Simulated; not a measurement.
MnPt3: the effect of functional

The system is MnPt3.

```
Pt Mn
1.0
     3.87382    0.00000    0.00000
     0.00000    3.87382    0.00000
     0.00000    0.00000    3.87382
Pt Mn
3 1
Cartesian
  1.9369 1.9369 0.0000
  1.9369 0.0000 1.9369
  0.0000 1.9369 1.9369
  0.0000 0.0000 0.0000
```

The cell isn't the ideal one: volume scaled by 0.98.

Alike in all runs:

```yaml
Program: an electronic-structure code
Task: single point
Potentials_or_basis: built-in PAW
k_mesh: 7 × 7 × 7
Occupations: fermi-dirac, width 0.05 eV
Spin: collinear spin, ferromagnetic start
Starting_moments: "[0.0, 0.0, 0.0, 4.0] μB"
```

```csv
functional,cutoff,pressure (GPa),moment (μB)
LDA,420 eV (not typed: the program's choice for these potentials),-6.1,4.14
PBEsol,420 eV (not typed: the program's choice for these potentials),?,?
r2SCAN,500 eV (not typed: the program's choice for these potentials),6.3,4.40
```

Q: What does the run with functional PBEsol give?

A: Pressure 0.0 GPa; moment 4.20 μB.

Caveats: the PAW data sets come from PBE, with cores solved anew for the run's functional, which leaves a small shift of forces and pressure; the magnetic or orbital state may not be the lowest (some runs).

Wall times with 4 atoms in the input: PBEsol single point, 6.9 s; LDA single point, 7.2 s; r2SCAN single point, 22 s. They ran on one thread of Intel Xeon at 2.3 GHz. Each time covers all that its run computed. The hosts were shared, and the program was a development build.
